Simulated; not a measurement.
These are results of an electronic-structure code, DFT PBEsol, scalar-relativistic, plane waves, PAW, not measurements. Cutoff 420 eV, Γ-centred k meshes of 216 to 729 points, fixed occupations in insulators, in metals Fermi–Dirac smearing of 0.15 eV (Gaussian, 0.2 eV, where magnetic), no spin polarisation. Some cells are trial structures made by swapping elements. Values of metals depend on mesh and smearing. Spin–orbit coupling is left out. Each crystal stands at its own equilibrium volume, in the symmetry named; Sn3O has imaginary modes at Γ and would distort.

Question: Order these crystals by the highest optical frequency at Γ (without the LO field), lowest first.
A. WSe2 (P6_3/mmc, 6 atoms in the cell, 20.4 Å³/atom, W next to 6 Se)
B. Sn3O (P6_322, 8 atoms in the cell, 21.7 Å³/atom, O next to 6 Sn)
C. ScAl3N4 (P-43m, 8 atoms in the cell, 11.4 Å³/atom, Sc next to 4 N)
D. ZnBrF (R3m, 3 atoms in the cell, 18.5 Å³/atom, Zn next to 3 F)

Answer: B (163 cm⁻¹), D (278 cm⁻¹), A (306 cm⁻¹), C (705 cm⁻¹).

Timing: 4 timed runs behind this (PBEsol phonon) took 2 to 22 min of wall time each, on 1 to 2 threads of various Intel Xeon processors (where recorded). Some hosts were shared, so the times are rough. The program was a development build.
